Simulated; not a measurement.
HfS2: band structure with PBEsol0

HfS2:

```
Hf S
1.0
     3.63966    0.00000    0.00000
    -1.81983    3.15204    0.00000
     0.00000    0.00000    6.05556
Hf S
1 2
Direct
  0.00000 0.00000 0.00000
  0.33333 0.66667 0.23605
  0.66667 0.33333 0.76395
```

The cell is a database's computed one.

* Program: an electronic-structure code
* Task: band structure
* Functional: PBEsol0
* Potentials or basis: built-in PAW
* Cutoff: 420 eV (not typed: the program's choice for these potentials)
* k mesh: 4 × 4 × 3
* Occupations: fermi-dirac, width 0.05 eV
* Spin: no spin polarisation
* Path: [["G", "M", "K", "G", "A", "L", "H", "A"], ["L", "M"], ["K", "H"]]
* Points for each segment of the path: 4

| Item | Value |
| --- | --- |
| Pressure | -1.1 GPa |
| Largest force | 0.122 eV/Å |
| Band gap on the k mesh | 2.71 eV, indirect (least direct gap 3.63 eV) |
| Band gap along the path | 2.60 eV, indirect (least direct gap 3.56 eV) |

Forces in eV/Å, atoms in the order of the input:
```
Hf   0.000  0.000  0.000
S    0.000  0.000 -0.122
S    0.000  0.000  0.122
```

Stress tensor (GPa, compression positive):
```
-1.16  0.00  0.00
 0.00 -1.16  0.00
 0.00  0.00 -0.89
```

Levels at the corners of the path, in eV from the valence-band top:
| point | band 15 | band 16 | band 17 | band 18 | band 19 | band 20 | band 21 | band 22 | band 23 | band 24 |
| --- | --- | --- | --- | --- | --- | --- | --- | --- | --- | --- |
| Γ | -3.15 | -3.15 | -0.07 | -0.05 | -0.05 | 3.57 | 3.57 | 4.34 | 7.09 | 7.32 |
| M | -3.31 | -2.80 | -2.69 | -2.01 | -1.45 | 2.76 | 5.82 | 5.85 | 8.12 | 8.24 |
| K | -3.92 | -3.92 | -2.31 | -2.31 | -1.93 | 4.19 | 5.47 | 5.47 | 7.44 | 7.44 |
| Γ | -3.15 | -3.15 | -0.07 | -0.05 | -0.05 | 3.57 | 3.57 | 4.34 | 7.09 | 7.32 |
| A | -3.12 | -3.12 | -1.81 | -0.15 | -0.15 | 3.54 | 3.54 | 4.62 | 7.68 | 7.68 |
| L | -3.82 | -2.92 | -2.58 | -1.25 | -1.04 | 2.60 | 5.83 | 5.88 | 7.34 | 7.86 |
| H | -4.10 | -4.10 | -2.38 | -2.00 | -2.00 | 4.40 | 5.15 | 5.15 | 7.97 | 7.97 |
| A | -3.12 | -3.12 | -1.81 | -0.15 | -0.15 | 3.54 | 3.54 | 4.62 | 7.68 | 7.68 |
| L | -3.82 | -2.92 | -2.58 | -1.25 | -1.04 | 2.60 | 5.83 | 5.88 | 7.34 | 7.86 |
| M | -3.31 | -2.80 | -2.69 | -2.01 | -1.45 | 2.76 | 5.82 | 5.85 | 8.12 | 8.24 |
| K | -3.92 | -3.92 | -2.31 | -2.31 | -1.93 | 4.19 | 5.47 | 5.47 | 7.44 | 7.44 |
| H | -4.10 | -4.10 | -2.38 | -2.00 | -2.00 | 4.40 | 5.15 | 5.15 | 7.97 | 7.97 |

Run time: 7.3 min on 2 threads of Intel(R) Xeon(R) Processor @ 2.50GHz (Skylake/Cascade Lake) (shared host), peak memory 0.84 GiB.

Caveat: the k mesh is coarse (spacing up to 0.50 Å⁻¹), so the values aren't converged, least of all with exact exchange; the k mesh misses the band edges, so the gap on the mesh is wider than the one along the path; spin-orbit coupling is left out, which moves the levels of the heavy elements; the PAW data sets come from PBE, with cores solved anew for the run's functional, which leaves a small shift of forces and pressure; the thresholds are loose for stress.
